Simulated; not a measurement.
Runs of the program on AlPt. The structure is cubic, space group Pm-3m (No. 221). Conventional cell: a = 3.092 Å, b = 3.092 Å, c = 3.092 Å, α = 90.00°, β = 90.00°, γ = 90.00°. Around Pt (site symmetry m-3m) lie 8 Al at 2.68 Å. Al (site symmetry m-3m) is surrounded by 8 Pt at 2.68 Å. Measurements of this composition are mostly on another form, of space group No. 198.

| task | level | cell | cutoff (eV) | smearing | points for each segment of the path | gap on the mesh (eV) | pressure (GPa) |
| --- | --- | --- | --- | --- | --- | --- | --- |
| band structure | r2SCAN+rVV10 | atoms moved at random, drawn with an rms of 0.05 Å | 500 | gaussian 0.01 eV | 14 | none | (a) |
| density of states | LDA | as given | 420 | gaussian 0.05 eV | - | none | -9.8 |
| density of states | r2SCAN+rVV10 | as given | 500 | fermi-dirac 0.05 eV | - | none | -6.3 |
| single point | PBEsol | as given | 420 | gaussian 0.1 eV | - | none | -5.8 |
| single point | LDA | as given | 420 | gaussian 0.05 eV | - | none | -9.8 |

Alike in all rows: potentials or basis built-in PAW; no spin polarisation; k mesh 9 × 9 × 9.

Question: Fill in the values left out.

Answer: (a) -5.5.

Caveats: the PAW data sets come from PBE, with cores solved anew for the run's functional, which leaves a small shift of forces and pressure; pairwise dispersion overbinds metals, which lowers pressure and volume (some runs); spin-orbit coupling is left out, which moves the levels of the heavy elements (some runs).

A k mesh can miss the band edges, and the runs leave out spin-orbit coupling on Pt.

A gap of «none» marks a metal or a gap under the smearing width.

Timing: 5 timed runs behind this (inputs of 2 atoms) needed 0.54 to 13 s of wall time each (median 1 s), on 2 threads of Intel Xeon 6975P-C (Granite Rapids). For example: LDA single point, 0.54 s; PBEsol single point, 0.57 s. Launch command: `dft run input.yaml --threads 2 --pin off --max-ram 5632MiB --backend cpu --events-out ev --progress --plain --runs-dir out`. This isn't a like-for-like benchmark. The hosts were shared, so the times are rough. The program was a development build.
